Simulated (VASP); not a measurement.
# SbAs: single point with PBE

SbAs:

```
Sb As
1.0
     2.01275    1.16206    3.61233
    -2.01275    1.16206    3.61233
     0.00000   -2.32412    3.61233
Sb As
1 1
Direct
  0.50000 0.50000 0.50000
  0.00000 0.00000 0.00000
```

Measurements of this composition are mostly on another form, of space group No. 160.

```yaml
Program: VASP 6.6.1
Task: single point
Functional: PBE
Potentials_or_basis: VASP PAW PBE potentials, release 64 (Sb, As)
Cutoff: 520 eV
k_mesh: 6 × 6 × 6
Occupations: gaussian, width 0.1 eV
Spin: no spin polarisation
Dipole_correction: no
Further_INCAR_settings: ALGO = Normal; EDIFF = 1e-07; NBANDS = 12
```

```yaml
Pressure: -1.1 GPa
Band_gap_on_the_k_mesh: none (metal or under the smearing width)
```

Stress tensor (GPa, compression positive):
```
 0.17  0.00  0.00
 0.00  0.17  0.00
 0.00  0.00 -3.56
```

Levels at points of the mesh, in eV from the Fermi level:
| k point | band 1 | band 2 | band 3 | band 4 | band 5 | band 6 | band 7 | band 8 | band 9 | band 10 |
| --- | --- | --- | --- | --- | --- | --- | --- | --- | --- | --- |
| (0.00, 0.00, 0.00) | -13.44 | -5.25 | -2.54 | -1.36 | -1.36 | 3.46 | 3.46 | 3.90 | 4.65 | 5.77 |
| (0.50, 0.00, 0.00) | -11.04 | -9.88 | -1.35 | -0.95 | -0.87 | -0.19 | -0.13 | 0.37 | 8.27 | 8.60 |
| (0.50, 0.50, 0.00) | -10.97 | -7.89 | -6.02 | -4.15 | -3.39 | 2.43 | 5.24 | 5.49 | 6.99 | 9.65 |
| (0.50, 0.50, 0.50) | -11.32 | -10.32 | -0.57 | -0.57 | 0.24 | 0.24 | 0.36 | 1.17 | 8.41 | 9.26 |

It took 15 s on 1 thread of Intel(R) Xeon(R) Platinum 8375C CPU @ 2.90GHz (Ice Lake), on a shared host, peak memory 0.18 GiB.

Spin-orbit coupling is left out, which matters for the levels of Sb.
